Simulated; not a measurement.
## Si2W: the effect of Hubbard term

The system is Si2W.

```
CELL_PARAMETERS angstrom
-1.60690 1.60690 3.91495
1.60690 -1.60690 3.91495
1.60690 1.60690 -3.91495
ATOMIC_POSITIONS crystal
W 0.00000 0.00000 0.00000
Si 0.66530 0.66530 0.00000
Si 0.33470 0.33470 0.00000
```

Alike in all runs:

| Property | Result |
| --- | --- |
| Program | unnamed code |
| Task | density of states |
| Functional | PBEsol |
| Potentials or basis | all-electron LAPW, scalar-relativistic |
| Cutoff | 218 eV (chosen from the basis error) |
| Basis error allowed | 0.002 eV/atom |
| k mesh | 12 × 12 × 12 |
| Occupations | fermi-dirac, width 0.05 eV |
| Spin | no spin polarisation |

```csv
Hubbard term,pressure (GPa),largest force (eV/Å)
none,?,?
W d U = 2 eV,-2.4,0.08
W d U = 4 eV,-2.8,0.23
W d U = 6 eV,-2.9,0.38
W d U = 8 eV,-2.6,0.54
```

**Question.** What does the run with Hubbard term none give?

**Answer.** Pressure -2.0 GPa; largest force 0.02 eV/Å.

Worked out: A parabola through the other rows of the pressure, of slope -0.472 GPa per eV there, extrapolates to -1.6 GPa, against the run's -2.0. A straight line through the other rows of the largest force, of slope 0.0765 eV/Å per eV, extrapolates to -0.08 eV/Å, against the run's 0.02.

Caveats: the density of states is complete only up to the lowest level of the last band computed; U is the effective U less J, on atomic orbitals that reach past the spheres (some runs); U without spin polarisation on a metal has little footing (some runs); the U is typed as a test and isn't derived for this compound (some runs).

Run times: 5 timed runs behind this (inputs of 3 atoms) needed 27 to 37 s of wall time each (median 35 s), on 2 threads of Arm Neoverse V2. Launch command: `dft run input.yaml --threads 2 --pin off --max-ram 8192MiB --backend cpu --events-out ev --progress --plain --runs-dir out`. The hosts were shared with other jobs. The program was a development build.
